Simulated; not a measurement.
Sensitivity of the gradients in Yb4Cl6O to the input

This input was run with an electronic-structure code:

```yaml
crystal:
  lattice:
    - [8.9850840004, 0.0, 0.0]
    - [-4.4925420002, 7.7813109995, 0.0]
    - [0.0, 0.0, 6.781494]
  atoms:
    - { symbol: Yb, position: [0.6666666667, 0.3333333333, 0.929984] }
    - { symbol: Yb, position: [0.60231101, 0.801155505, 0.00189] }
    - { symbol: Yb, position: [0.39768899, 0.198844495, 0.50189] }
    - { symbol: Yb, position: [0.801155505, 0.60231101, 0.50189] }
    - { symbol: Yb, position: [0.801155505, 0.198844495, 0.50189] }
    - { symbol: Yb, position: [0.198844495, 0.801155505, 0.00189] }
    - { symbol: Yb, position: [0.198844495, 0.39768899, 0.00189] }
    - { symbol: Yb, position: [0.3333333333, 0.6666666667, 0.429984] }
    - { symbol: Cl, position: [0.535388005, 0.07077601, 0.212208] }
    - { symbol: Cl, position: [0.1385235, 0.8614765, 0.387521] }
    - { symbol: Cl, position: [0.464611995, 0.92922399, 0.712208] }
    - { symbol: Cl, position: [0.535388005, 0.464611995, 0.212208] }
    - { symbol: Cl, position: [0.1385235, 0.277047, 0.387521] }
    - { symbol: Cl, position: [0.464611995, 0.535388005, 0.712208] }
    - { symbol: Cl, position: [0.07077601, 0.535388005, 0.712208] }
    - { symbol: Cl, position: [0.92922399, 0.464611995, 0.212208] }
    - { symbol: Cl, position: [0.722953, 0.8614765, 0.387521] }
    - { symbol: Cl, position: [0.8614765, 0.722953, 0.887521] }
    - { symbol: Cl, position: [0.8614765, 0.1385235, 0.887521] }
    - { symbol: Cl, position: [0.277047, 0.1385235, 0.887521] }
    - { symbol: O, position: [0.6666666667, 0.3333333333, 0.606658] }
    - { symbol: O, position: [0.3333333333, 0.6666666667, 0.106658] }
kpoints:
  mp_grid: { grid: [3, 3, 3] }
scf:
  occupations: { method: methfessel_paxton, width: 0.15 }
hamiltonian:
  xc: pbe
  pseudopotentials: { kind: paw }
output:
  forces: true
  stress: true
  populations: true
  efg:
    quadrupole_moments_barn: { Yb: 2.8, Cl: -0.08112, O: -0.02558 }
    contact_densities: true
  write_density: true
  write_potential: true
  elf: true
  volumetric_format: npy
```

```sh
dft run input.yaml --threads 1 --pin off --max-ram 2560MiB --backend cpu --events-out ev --progress --plain --runs-dir out
```

It converged. Of its output the block on the nuclei alone is shown, without the SCF iterations, energies, forces and stress (one atom of each set):

```
--- PAW observables at the nuclei: V_zz in 10²¹ V/m², potentials from the cell's mean, atoms counted from 1 ---
  atom   1  Yb V_zz =   -31.292121   η = 0.0000   by run symmetry: allowed   C_q = -2118.5924 MHz
            electrostatic potential = -13559.783078 V   contact ρ = 6428841.700657 e/Å³
  atom   2  Yb V_zz =   -24.066910   η = 0.2287   by run symmetry: allowed   C_q = -1629.4188 MHz
            electrostatic potential = -13559.861858 V   contact ρ = 6428844.208052 e/Å³
  atom   9  Cl V_zz =    +2.654861   η = 0.1517   by run symmetry: allowed   C_q = -5.2074 MHz
            electrostatic potential = -1778.522946 V   contact ρ = 24094.008124 e/Å³
  atom  10  Cl V_zz =    -2.078202   η = 0.1218   by run symmetry: allowed   C_q = +4.0763 MHz
            electrostatic potential = -1778.770857 V   contact ρ = 24093.769151 e/Å³
  atom  21  O  V_zz =    +0.377844   η = 0.0000   by run symmetry: allowed   C_q = -0.2337 MHz
            electrostatic potential = -625.288196 V   contact ρ = 2156.593941 e/Å³
```

Problem. Can these gradients be trusted, and how do they compare with a run on standard settings?

Solution. They agree with the standard run. Against the standard input the change is `scf.occupations.method`: fermi_dirac → methfessel_paxton; `scf.occupations.width`: 0.02 → 0.15. A site carries the number of its first atom; V_zz in 10²¹ V/m².

```json
{"site": "Yb1", "atom": "1", "V_zz standard": "-31.3", "η standard": "0.00", "V_zz here": "-31.3", "η here": "0.00"}
{"site": "Yb2", "atom": "2", "V_zz standard": "-24.1", "η standard": "0.23", "V_zz here": "-24.1", "η here": "0.23"}
{"site": "Cl9", "atom": "9", "V_zz standard": "2.66", "η standard": "0.15", "V_zz here": "2.65", "η here": "0.15"}
{"site": "Cl10", "atom": "10", "V_zz standard": "-2.08", "η standard": "0.12", "V_zz here": "-2.08", "η here": "0.12"}
{"site": "O", "atom": "21", "V_zz standard": "0.38", "η standard": "0.00", "V_zz here": "0.38", "η here": "0.00"}
```

No V_zz moves by more than 0.01. SCF iterations: 13 and 16. New warnings: smearing energy in gap.

On the reference run: The largest force is 0.5 eV/Å, so the atoms aren't at the calculated equilibrium and relaxing them would move these values. Without spin–orbit coupling the gradients at and beside Yb can be off by some per cent, at some sites by more. With a gap of 0.7 eV on this mesh, small gradients can still move by 0.1 × 10²¹ V/m² or more as the k-mesh gets denser.

Of two timed runs behind this (inputs of 22 atoms), the shorter took 94 s of wall time and the longer 1.8 min, on one thread of AMD EPYC 7R13 (Zen 3). The hosts were shared, and the program was a development build.
